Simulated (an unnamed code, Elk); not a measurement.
# Band table of AgCl

```
Ag Cl
1.0
     1.87091   -5.55660    0.00000
     1.87091    5.55660    0.00000
     0.00000    0.00000    3.92404
Ag Cl
2 2
Direct
  0.39656 0.60344 0.75000
  0.60344 0.39656 0.25000
  0.86545 0.13455 0.25000
  0.13455 0.86545 0.75000
```

Atom numbers follow the list: Ag1, Ag2, Cl3, Cl4.

Structure from Materials Project entry mp-570858 (possibly hypothetical), not relaxed further.

Method: DFT, PBE, all-electron APW+lo, Dirac cores, scalar-relativistic bands with second-variational spin-orbit coupling in Elk 11.2.3 with local patches.

Sampling and basis: a Γ-centred 8×8×7 k mesh, Fermi–Dirac smearing of 0.0272 eV, R·Kmax = 8 on the mean sphere radius, lmax = 10, no spin polarisation; local orbitals for empty d or f shells were added to the species files; the unnamed code's LAPW agrees with Elk's plain run of this crystal within 0.15 eV in the gap (where the two part, Elk's levels and gaps are left out); second-variational spin–orbit splittings of p shells run somewhat low.

Path points, in fractions of the reciprocal vectors: Γ (0.000, 0.000, 0.000), Y (-0.500, 0.500, 0.000), C0 (-0.278, 0.722, 0.000), Σ0 (0.278, 0.278, 0.000), Z (0.000, 0.000, 0.500), A0 (0.278, 0.278, 0.500), E0 (-0.278, 0.722, 0.500), T (-0.500, 0.500, 0.500). Levels in eV from the valence-band top, one of each degenerate spinor pair; bands 17 to 67, counted from the lowest band of the run. The gap is 0.44 eV.

```
# k(1/Å) point b17 b19 b21 b23 b25 b27 b29 b31 b33 b35 b37 b39 b41 b43 b45 b47 b49 b51 b53 b55 b57 b59 b61 b63 b65 b67
0.000 Γ -15.20 -14.60 -4.55 -3.53 -3.35 -3.26 -3.11 -2.96 -2.92 -2.64 -2.59 -2.44 -2.39 -2.20 -2.18 -1.80 -1.64 -1.48 0.44 3.10 7.69 8.33 9.89 10.00 10.08 10.98
0.188 - -15.16 -14.64 -4.53 -3.50 -3.35 -3.26 -3.10 -3.04 -2.91 -2.69 -2.61 -2.57 -2.41 -2.38 -2.20 -1.65 -1.56 -1.46 0.81 3.18 7.43 8.36 9.89 9.92 10.18 10.93
0.377 - -15.05 -14.75 -4.42 -3.68 -3.39 -3.25 -3.16 -3.06 -3.00 -2.72 -2.65 -2.60 -2.51 -2.39 -2.09 -1.69 -1.54 -1.43 1.59 3.41 6.83 8.23 9.26 9.68 10.43 10.79
0.565 Y -14.92 -14.88 -4.25 -4.01 -3.31 -3.29 -3.15 -3.12 -2.92 -2.76 -2.62 -2.62 -2.58 -2.39 -1.99 -1.68 -1.64 -1.41 2.01 3.61 6.35 8.33 8.63 9.55 10.59 11.28
0.751 - -14.89 -14.86 -4.24 -4.22 -3.54 -3.49 -3.39 -3.14 -3.08 -2.90 -2.74 -2.54 -2.28 -2.07 -1.95 -1.74 -1.35 -1.06 2.19 3.82 6.32 8.26 8.64 9.15 10.33 11.29
0.938 - -14.80 -14.79 -4.77 -4.25 -3.99 -3.84 -3.71 -3.56 -3.13 -2.81 -2.59 -2.39 -2.18 -2.09 -1.48 -1.18 -0.92 -0.72 2.51 4.37 6.38 7.84 8.26 8.53 10.14 10.90
1.124 - -14.74 -14.67 -5.28 -4.66 -4.36 -4.08 -3.98 -3.55 -3.13 -2.72 -2.38 -2.24 -2.14 -2.00 -1.27 -0.67 -0.49 -0.40 2.67 5.05 6.69 6.97 7.44 7.83 9.97 10.59
1.310 C0 -14.73 -14.56 -5.54 -5.03 -4.56 -4.22 -4.17 -3.29 -3.13 -2.67 -2.28 -2.11 -2.07 -1.92 -1.22 -0.75 -0.10 -0.06 2.82 5.61 5.78 6.90 7.02 7.55 9.30 10.86
1.509 - -14.75 -14.53 -5.49 -5.13 -4.60 -4.38 -4.19 -3.23 -2.96 -2.55 -2.29 -2.10 -2.06 -1.84 -1.28 -0.97 -0.07 -0.02 3.02 5.25 5.75 6.99 7.05 7.49 9.05 10.98
1.707 - -14.75 -14.53 -5.49 -5.13 -4.60 -4.38 -4.19 -3.23 -2.96 -2.55 -2.29 -2.10 -2.06 -1.84 -1.28 -0.97 -0.07 -0.02 3.02 5.25 5.75 6.99 7.05 7.49 9.05 10.98
1.906 Σ0 -14.73 -14.56 -5.54 -5.03 -4.56 -4.22 -4.17 -3.29 -3.13 -2.67 -2.28 -2.11 -2.07 -1.92 -1.22 -0.75 -0.10 -0.06 2.82 5.61 5.78 6.90 7.02 7.55 9.30 10.86
2.140 - -14.82 -14.49 -5.36 -5.08 -4.58 -4.38 -4.11 -3.18 -2.91 -2.64 -2.29 -2.08 -1.98 -1.90 -1.44 -1.00 -0.27 -0.07 3.22 4.68 5.21 7.04 7.35 8.62 9.25 10.80
2.374 - -14.99 -14.51 -4.72 -4.65 -4.40 -4.31 -3.79 -3.21 -2.84 -2.50 -2.49 -2.12 -2.01 -1.88 -1.79 -1.29 -1.01 -0.59 2.52 4.28 5.25 7.80 8.52 9.57 10.15 10.39
2.607 - -15.14 -14.57 -4.55 -3.94 -3.84 -3.63 -3.27 -3.17 -2.90 -2.80 -2.48 -2.20 -2.11 -2.03 -1.88 -1.82 -1.50 -1.28 1.20 3.47 6.72 8.27 9.80 9.90 10.34 10.91
2.841 Γ -15.20 -14.60 -4.55 -3.53 -3.35 -3.26 -3.11 -2.96 -2.92 -2.64 -2.59 -2.44 -2.39 -2.20 -2.18 -1.80 -1.64 -1.48 0.44 3.10 7.69 8.33 9.89 10.00 10.08 10.98
3.041 - -15.15 -14.59 -4.51 -3.83 -3.63 -3.40 -3.22 -3.18 -3.05 -2.79 -2.61 -2.40 -2.25 -2.12 -1.78 -1.67 -1.62 -1.32 1.00 3.49 7.75 7.98 9.32 9.55 9.67 10.76
3.241 - -15.03 -14.59 -4.47 -4.44 -3.99 -3.82 -3.74 -3.44 -2.98 -2.75 -2.57 -2.37 -2.23 -2.11 -1.56 -1.48 -0.92 -0.86 2.09 4.43 6.95 7.92 8.56 8.72 8.86 9.83
3.442 - -14.86 -14.62 -4.87 -4.72 -4.22 -4.14 -3.94 -3.63 -2.89 -2.60 -2.56 -2.39 -2.25 -2.19 -1.36 -1.34 -0.37 -0.31 3.22 5.25 5.98 7.65 8.12 8.19 8.33 8.79
3.642 Z -14.71 -14.71 -4.96 -4.96 -4.28 -4.28 -3.81 -3.81 -2.74 -2.74 -2.42 -2.42 -2.25 -2.25 -1.29 -1.29 -0.12 -0.12 4.33 4.33 6.72 6.72 8.10 8.10 8.26 8.26
3.875 - -14.69 -14.69 -4.84 -4.82 -4.35 -4.30 -3.70 -3.66 -2.83 -2.69 -2.41 -2.41 -2.32 -2.17 -1.49 -1.44 -0.44 -0.37 4.06 4.08 7.03 7.05 8.08 8.12 8.43 8.44
4.109 - -14.65 -14.65 -4.60 -4.58 -4.25 -4.21 -3.46 -3.42 -2.96 -2.79 -2.43 -2.39 -2.29 -2.10 -1.85 -1.83 -1.00 -0.90 3.33 3.33 7.64 7.66 8.43 8.43 8.74 8.79
4.343 - -14.61 -14.61 -4.50 -4.49 -3.95 -3.95 -3.29 -3.27 -3.07 -3.03 -2.46 -2.42 -2.24 -2.10 -1.96 -1.95 -1.50 -1.37 2.82 2.82 7.47 7.55 8.82 8.84 9.20 9.28
4.577 A0 -14.60 -14.60 -4.49 -4.48 -4.02 -4.01 -3.46 -3.35 -3.07 -2.99 -2.45 -2.41 -2.27 -2.05 -1.89 -1.83 -1.44 -1.27 2.92 2.93 6.97 7.09 8.68 8.71 9.54 9.64
4.775 - -14.60 -14.60 -4.49 -4.49 -3.84 -3.83 -3.54 -3.51 -3.00 -2.99 -2.42 -2.40 -2.23 -2.09 -1.95 -1.89 -1.49 -1.40 2.81 2.81 7.23 7.29 8.84 8.85 9.27 9.35
4.974 - -14.60 -14.60 -4.49 -4.49 -3.84 -3.83 -3.54 -3.51 -3.00 -2.99 -2.42 -2.40 -2.23 -2.09 -1.95 -1.89 -1.49 -1.40 2.81 2.81 7.23 7.29 8.84 8.85 9.27 9.35
5.173 E0 -14.60 -14.60 -4.49 -4.48 -4.02 -4.01 -3.46 -3.35 -3.07 -2.99 -2.45 -2.41 -2.27 -2.05 -1.89 -1.83 -1.44 -1.27 2.92 2.93 6.97 7.09 8.68 8.71 9.54 9.64
5.359 - -14.62 -14.62 -4.72 -4.71 -4.11 -4.10 -3.68 -3.55 -3.00 -2.87 -2.45 -2.44 -2.13 -2.02 -1.53 -1.51 -1.17 -1.01 3.45 3.47 6.23 6.33 9.06 9.06 9.57 9.64
5.545 - -14.65 -14.65 -5.07 -5.06 -4.17 -4.16 -3.83 -3.75 -2.83 -2.71 -2.46 -2.45 -1.97 -1.93 -1.07 -1.02 -0.90 -0.83 4.07 4.12 5.64 5.75 9.05 9.09 9.77 9.79
5.731 - -14.68 -14.68 -5.34 -5.33 -4.20 -4.20 -3.91 -3.87 -2.66 -2.61 -2.47 -2.44 -1.86 -1.86 -0.86 -0.78 -0.44 -0.43 3.90 3.92 6.15 6.23 8.43 8.46 9.40 9.49
5.917 T -14.69 -14.69 -5.43 -5.43 -4.21 -4.21 -3.93 -3.93 -2.60 -2.60 -2.45 -2.45 -1.82 -1.82 -0.78 -0.78 -0.16 -0.16 3.62 3.62 6.78 6.78 8.21 8.21 8.91 8.91
```

Wall time of the runs with 4 atoms in the input: unnamed code, 1.8 min on one thread (processor not recorded). Each time covers all that its run computed. Some hosts were shared with other jobs. The unnamed code was a development build.
